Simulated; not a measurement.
## AlCu3 at several levels of theory

One geometry, relaxed with PBE, and single points on it; plane waves with PAW potentials, scalar-relativistic unless the row names spin-orbit coupling. No spin polarisation. Meshes are on the primitive cell of 4 atoms. Gaps are the least over mesh and band path; pressure is positive in compression. Smearing is Gaussian, 0.10 eV.

```xyz
4
Lattice="0.0000 2.9272 2.9272 2.9272 0.0000 2.9272 2.9272 2.9272 0.0000" Properties=species:S:1:pos:R:3 pbc="T T T"
Al    0.0000    0.0000    0.0000
Cu    2.9272    2.9272    2.9272
Cu    1.4636    1.4636    1.4636
Cu    4.3908    4.3908    4.3908
```

```csv
level,cutoff (eV),k mesh,gap (eV),pressure (GPa),rough cost with bands (core-min)
PBE,420,12×12×12,0,0.0,1.7
```

Problem. What do r2SCAN, LDA give on the same cell?

Solution.
```tsv
level	cutoff (eV)	k mesh	gap (eV)	pressure (GPa)	rough cost with bands (core-min)
r2SCAN	500	12×12×12	0	-5.2	1.9
LDA	420	12×12×12	0	-11.1	1.1
```

Hardware used for the timed runs behind this: one thread of Intel Xeon Platinum 8259CL (Skylake/Cascade Lake) or Intel Xeon at 2.7 GHz. The hosts were shared with other jobs. The program was a development build.
